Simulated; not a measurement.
**Energy ranking of Al2CdS4 structures**

Level of theory: DFT PBEsol, scalar-relativistic, plane waves, PAW. All cells share a 420 eV cutoff and Γ-centred k meshes spaced at most 0.3 Å⁻¹ (0.19 for metals, 2π included).

These are static lattice energies at zero pressure. Larger cells and other orderings weren't all tried, so the list isn't exhaustive. The k mesh leaves about 4 meV/atom of noise in metals. No run is spin-polarised.

```csv
#,started from,space group,atoms,V (Å³/atom),ΔE (meV/atom),gap on mesh (eV)
1,database cell,Fd-3m (No. 227),14,19.2,0,2.50
2,database cell,I-4 (No. 82),7,22.1,39,2.83
3,"K2NiF4 type, changed",I4/mmm (No. 139),7,21.5,869,0.00
```

The lowest structure: Space group Fd-3m (No. 227), cubic, a = 10.248 Å. Around Al lie 6 S at 2.43 Å; Cd has 4 S at 2.47 Å; around S lie 3 Al at 2.43 Å and 1 Cd at 2.47 Å. Its energy against the elements is -1.007 eV/atom. Energies over the elements count from the lowest elemental structures computed at the same level, with no empirical corrections.

```
Al Cd S
1.0
     0.00000    5.12382    5.12382
     5.12382    0.00000    5.12382
     5.12382    5.12382    0.00000
Al Cd S
4 2 8
Direct
  0.62500 0.62500 0.62500
  0.12500 0.62500 0.62500
  0.62500 0.12500 0.62500
  0.62500 0.62500 0.12500
  0.25000 0.25000 0.25000
  0.00000 0.00000 0.00000
  0.86092 0.86092 0.41724
  0.38908 0.83276 0.38908
  0.86092 0.41724 0.86092
  0.38908 0.38908 0.83276
  0.83276 0.38908 0.38908
  0.38908 0.38908 0.38908
  0.41724 0.86092 0.86092
  0.86092 0.86092 0.86092
```

The second: Space group I-4 (No. 82), tetragonal, a = 5.520 Å, c = 10.163 Å. Al on Wyckoff site c (1 atom of the primitive cell) has 4 S at 2.26 Å; around Al on Wyckoff site a (1 atom of the primitive cell) lie 4 S at 2.27 Å; around Cd lie 4 S at 2.52 Å; around S lie 2 Al at 2.26–2.27 Å and 1 Cd at 2.52 Å.

Cost: 9 of the runs behind this needed 0.42 s to 17 min of wall time each (median 38 s), on 1 to 8 threads of Intel Xeon Platinum 8375C (Ice Lake) or Intel Xeon Platinum 8488C (Sapphire Rapids), where recorded. Some hosts were shared, so the times are rough. The program was a development build.
